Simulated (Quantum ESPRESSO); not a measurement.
Crystal: TaF3.

```
Ta F
1.0
     3.90120    0.00000    0.00000
     0.00000    3.90120    0.00000
     0.00000    0.00000    3.90120
Ta F
1 3
Direct
  0.00000 0.00000 0.00000
  0.00000 0.00000 0.50000
  0.00000 0.50000 0.00000
  0.50000 0.00000 0.00000
```

Base run:

| Item | Value |
| --- | --- |
| Program | Quantum ESPRESSO 7.5 |
| Functional | PBEsol |
| Potentials or basis | GBRV 1.5 PBEsol |
| Cutoff | 762 eV |
| Density cutoff | 6095 eV |
| k mesh | 7 × 7 × 7 |
| Occupations | fermi-dirac, width 0.05 eV |
| Spin | no spin polarisation |

Its results: band gap on the k mesh none (metal or under the smearing width); pressure 20.8 GPa.

The run is repeated on the same cell with these changes: potentials or basis from GBRV 1.5 PBEsol to PseudoDojo 0.4.1 SR PBE standard; cutoff from 762 eV to 1143 eV; density cutoff from 6095 eV to 4572 eV. What comes out?

Band gap on the k mesh none (metal or under the smearing width); pressure 20.1 GPa.

Caveats: so large a pressure means that the cell lies far from this level's equilibrium, or that cutoff or potentials fall short (some runs); the potentials were made for another functional, which shifts forces and pressure (some runs).

Not every run made on this cell is shown here.

Of two timed runs behind this (PBEsol band structure; inputs of 4 atoms), the shorter took 40 s of wall time and the longer 70 s, on 2 MPI ranks of Arm Neoverse V2. The hosts were shared with other jobs, which can slow a run.
